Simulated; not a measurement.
## Where the states of YbSb lie

```cif
data_structure
_symmetry_space_group_name_H-M 'Fm-3m'
_symmetry_Int_Tables_number 225
_cell_length_a 5.9220
_cell_length_b 5.9220
_cell_length_c 5.9220
_cell_angle_alpha 90.000
_cell_angle_beta 90.000
_cell_angle_gamma 90.000
_cell_volume 207.69
loop_
_atom_site_label
_atom_site_type_symbol
_atom_site_symmetry_multiplicity
_atom_site_Wyckoff_symbol
_atom_site_fract_x
_atom_site_fract_y
_atom_site_fract_z
_atom_site_occupancy
Yb1 Yb 4 a 0.00000 0.00000 0.00000 1
Sb1 Sb 4 b 0.50000 0.00000 0.00000 1
```

The runs use the primitive cell with vectors (0.000, 2.961, 2.961), (2.961, 0.000, 2.961), (2.961, 2.961, 0.000) Å, to which the k mesh refers.

The cell comes from COD entry 9008773, which wasn't checked; take it as a given geometry.

Where the f shell is localised, expect the real compound to differ from this run without U.

No spin–orbit coupling, which matters for the heavy atoms here.

These are results of DFT, PBE, all-electron LAPW, scalar-relativistic, not measurements.

Numerical set-up: a Γ-centred 10×10×10 k mesh, Fermi–Dirac smearing of 0.08 eV, basis error target 1 meV/atom, no spin polarisation.

**Question.** Which of the resolved shells contributes most within 0.3 eV of the Fermi level?

**Answer.** Yb 4f, with 63 % of all states there; Sb 5p follows with 22 %.

**Question.** Where is the centre of the filled Yb 4f states between -14 eV and the top of the filled states?

**Answer.** -0.44 eV from the Fermi level.

**Question.** Tabulate the density of states.

**Answer.** States per eV and cell, averaged over 0.6 eV, from -10.0 to 3.0 eV, with energies (bin centres) from the Fermi level; empty bins are left out. The partial columns, the largest 4 alone, are projections on Löwdin-orthogonalised atomic shells (those that the program's projection atoms carry: the occupied ones and, for some elements, an empty d or f shell; other empty shells have no column), summed over atoms of an element. Weights on diffuse s and p shells depend on that basis and aren't pure angular character.
```
E (eV)  total  Yb 4f  Sb 5p  Yb 5d  Sb 5s
  -9.8   0.13   0.00   0.00   0.01   0.07
  -9.2   0.43   0.00   0.01   0.06   0.23
  -8.6   1.30   0.00   0.02   0.34   0.79
  -8.0   1.48   0.00   0.01   0.41   0.99
  -3.8   0.38   0.00   0.19   0.12   0.01
  -3.2   1.13   0.01   0.62   0.31   0.03
  -2.6   1.36   0.02   0.89   0.26   0.04
  -2.0   0.89   0.04   0.55   0.22   0.02
  -1.4   2.13   0.24   1.23   0.57   0.01
  -0.8   4.10   1.70   1.57   0.78   0.01
  -0.2  22.25  20.92   0.70   0.56   0.02
   0.4   0.90   0.28   0.40   0.20   0.01
   1.0   0.26   0.03   0.11   0.12   0.00
   1.6   0.32   0.01   0.08   0.22   0.00
   2.2   0.58   0.01   0.10   0.42   0.01
   2.8   0.94   0.01   0.12   0.70   0.01
```

The run behind this (2 atoms in its input) took 47 s of wall time on one thread (processor not recorded). The program was a development build.
